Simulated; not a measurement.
Input and command of a calculation (plane waves; scalar-relativistic PAW potentials unless the input names others):

```yaml
crystal:
  lattice:
    - [0.0, 3.1229642415, 3.1229642415]
    - [3.1229642415, 0.0, 3.1229642415]
    - [3.1229642415, 3.1229642415, 0.0]
  atoms:
    - { symbol: Tl, position: [0.0, 0.0, 0.0] }
    - { symbol: Cl, position: [0.5, 0.5, 0.5] }
basis:
  ecutwfc: 420
kpoints:
  mp_grid: { grid: [1, 1, 1] }
hamiltonian:
  xc: pbesol
scf:
  occupations: { method: gaussian, width: 0.05 }
  max_iter: 60
output:
  forces: true
  eigenvalues: true
  stress: true
```

```bash
dft run input.yaml --threads 1 --pin off --max-ram 1228MiB --backend cpu --events-out ev --progress --plain --runs-dir out
```

Abridged log:
```
Basis set: ecut = 420 eV, 1243 PW (Γ), exchange–correlation on 60×60×60 points (8 copies of the dense FFT grid, shifted against one another)
Bands: 14, of which v1, the nominal top of the filled ones, is band 10 counted from 1 (9 counted from 0)
Symmetry: 48 space group operations
k-points: 1
SCF iter   1: F=—  HF=-12358.493714 eV  |F-HF|=—  |Δ(HF+E_count)|=         —  Δρ=2.28e-2  dr2=7.26e-1  ethr=1.77e-3  ⟨swp⟩=5.0  Hψ=64  notcnv=0
SCF iter   2: F=—  HF=-12358.216725 eV  |F-HF|=—  |Δ(HF+E_count)|=   2.77e-1  Δρ=1.01e-2  dr2=5.20e-2  ethr=1.77e-3  ⟨swp⟩=3.0  Hψ=39  notcnv=0
SCF iter   3: F=—  HF=-12358.205887 eV  |F-HF|=—  |Δ(HF+E_count)|=   1.08e-2  Δρ=3.44e-3  dr2=5.18e-3  ethr=2.60e-4  ⟨swp⟩=3.0  Hψ=37  notcnv=0
SCF iter   4: F=—  HF=-12358.206801 eV  |F-HF|=—  |Δ(HF+E_count)|=   9.14e-4  Δρ=2.85e-4  dr2=7.07e-5  ethr=2.59e-5  ⟨swp⟩=2.0  Hψ=22  notcnv=0
SCF iter   5: F=—  HF=-12358.206811 eV  |F-HF|=—  |Δ(HF+E_count)|=   1.01e-5  Δρ=5.74e-5  dr2=5.52e-6  ethr=3.54e-7  ⟨swp⟩=2.0  Hψ=24  notcnv=0
SCF iter   6: F=—  HF=-12358.206809 eV  |F-HF|=—  |Δ(HF+E_count)|=   2.11e-6  Δρ=9.13e-6  dr2=1.19e-7  ethr=2.76e-8  ⟨swp⟩=3.0  Hψ=23  notcnv=0
SCF iter   7: F=-12358.206809 eV  HF=-12358.206809 eV  |F-HF|=2.73e-9  |Δ(HF+E_count)|=   3.78e-8  Δρ=2.52e-6  dr2=3.60e-9  ethr=5.00e-10  ⟨swp⟩=5.0  Hψ=54  notcnv=0
SCF 1 converged in 7 iterations: F = -12358.206809 eV  dr2 = 3.60e-9
SCF converged after 7 iterations
Free energy (F): -12358.206809 eV
Harris-Foulkes:  -12358.206809 eV  (|F-HF|=2.73e-9)
Internal energy: -12358.206809 eV  (E = F + TS)
E sigma→0 (E₀):  -12358.206809 eV
Fermi energy:    7.500414 eV
--- Forces (eV/Å), atoms counted from 1 ---
  atom   1  Tl     0.00000000     0.00000000     0.00000000
  atom   2  Cl     0.00000000     0.00000000     0.00000000
--- Stress (GPa, compression-positive) ---
        0.488021       0.000000       0.000000
        0.000000       0.488021       0.000000
        0.000000       0.000000       0.488021
  P = ⅓ Tr σ = 0.4880 GPa (4.880 kbar)
```

Problem. Find the fault.

Solution. The fault is one k-point for a small cell (kpoints.mp_grid.grid: [8, 8, 8] → [1, 1, 1], the first being the value of the sound run). Setting it back cures it. The run converged all the same, with an energy at zero smearing 56.87 meV/atom above the reference's, pressure 0.49 GPa, largest force 0.000 eV/Å, gap on the mesh 8.16 eV, so convergence alone doesn't show that an input is right. A reference run from the same start on usual settings converged with pressure 1.08 GPa, largest force 0.000 eV/Å, gap on the mesh 1.92 eV.

Timing: 3 timed runs behind this (inputs of 2 atoms) took 0.59 to 1.8 s of wall time each, on one thread (processor not recorded). The program was a development build.
